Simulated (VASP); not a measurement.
# AlP: single point with PBE

The system is AlP.

```
P Al
1.0
     0.00000    2.72550    2.72550
     2.72550    0.00000    2.72550
     2.72550    2.72550    0.00000
P Al
1 1
Direct
  0.75000 0.75000 0.75000
  0.00000 0.00000 0.00000
```

| Item | Value |
| --- | --- |
| Program | VASP 6.6.1 |
| Task | single point |
| Functional | PBE |
| Potentials or basis | VASP PAW PBE potentials, release 64 (P_GW, Al_GW) |
| Cutoff | 450 eV |
| k mesh | 4 × 4 × 4 |
| Occupations | gaussian, width 0.02 eV |
| Spin | no spin polarisation |

```
Pressure               : 3.0 GPa
Band gap on the k mesh : 1.55 eV, indirect (least direct gap 3.34 eV)
```

Levels at points of the mesh, in eV from the valence-band top:
```tsv
k point	band 1	band 2	band 3	band 4	band 5	band 6	band 7	band 8
(0.00, 0.00, 0.00)	-11.54	0.00	0.00	0.00	3.34	4.54	4.54	4.54
(0.50, 0.00, 0.00)	-9.84	-5.57	-0.77	-0.77	2.82	4.79	4.79	8.28
(0.50, 0.50, 0.00)	-9.17	-5.34	-2.12	-2.12	1.55	2.45	11.09	11.09
```

It took 4.6 s on 1 thread of Intel(R) Xeon(R) Platinum 8488C (Sapphire Rapids) (shared host), peak memory 0.15 GiB.

Caveat: the k mesh is coarse (spacing up to 0.50 Å⁻¹), so the values aren't converged. A hybrid or GW would open this gap; PBE tends to underestimate it.
